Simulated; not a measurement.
(001) slab cut from the bulk of Ga2AsP, 15 Å of vacuum:

```yaml
crystal:
  lattice:
    - [3.97633, 0.00000, 0.00000]
    - [-1.98816, 3.44360, 0.00000]
    - [0.00000, 0.00000, 25.51281]
  atoms:
    - { symbol: Ga, position: [0.66667, 0.33333, 0.29397] }
    - { symbol: P, position: [0.00000, 0.00000, 0.32383] }
    - { symbol: Ga, position: [0.00000, 0.00000, 0.41737] }
    - { symbol: As, position: [0.33333, 0.66667, 0.45133] }
    - { symbol: Ga, position: [0.33333, 0.66667, 0.54867] }
    - { symbol: P, position: [0.66667, 0.33333, 0.57853] }
    - { symbol: Ga, position: [0.66667, 0.33333, 0.67207] }
    - { symbol: As, position: [0.00000, 0.00000, 0.70603] }
```

Theory: DFT PBE, scalar-relativistic, plane waves, PAW. Plane waves to 420 eV, a k mesh through Γ of 9×9×1 on the computed 8-atom cell and Gaussian smearing (0.05 eV); no spin polarisation. A dipole correction removes the field between periodic images along c.

This base run converges in 15 iterations with a largest force of 0.633 eV/Å and a work function of 5.87 eV on the top face.

One setting at a time is then changed, some of them on purpose to poor values; changes count from the base run, energies are extrapolated to zero smearing, γ keeps the base's bulk energy, atoms stay where they are, a change of functional drops any dispersion correction, and risky runs are capped at 50 to 100 iterations.

Q: What happens with k mesh 1×9×1?

A: It converges in 12 iterations; ΔE (meV/atom) +1189.0, Δγ (J/m²) +5.565, Δφ top (eV) -0.20, largest force (eV/Å) 1.168, largest change of a force (eV/Å) 0.942.

Q: What happens with mixing β = 0.02?

A: It converges in 16 iterations; ΔE (meV/atom) 0.0, Δγ (J/m²) 0.000, Δφ top (eV) 0.00, largest force (eV/Å) 0.633, largest change of a force (eV/Å) 0.000.

Q: What happens with functional LDA?

A: It converges in 14 iterations; Δφ top (eV) +0.21, largest force (eV/Å) 0.606, largest change of a force (eV/Å) 0.403.

Q: What happens with functional PBEsol?

A: It converges in 13 iterations; Δφ top (eV) +0.05, largest force (eV/Å) 0.590, largest change of a force (eV/Å) 0.228.

Q: What happens with at most 2 SCF iterations?

A: It doesn't converge (2 iterations).

Cost: 10 runs of about 8.7 core-minutes in all, on Intel Xeon Processor @ 2.50GHz (Skylake/Cascade Lake) (shared hosts).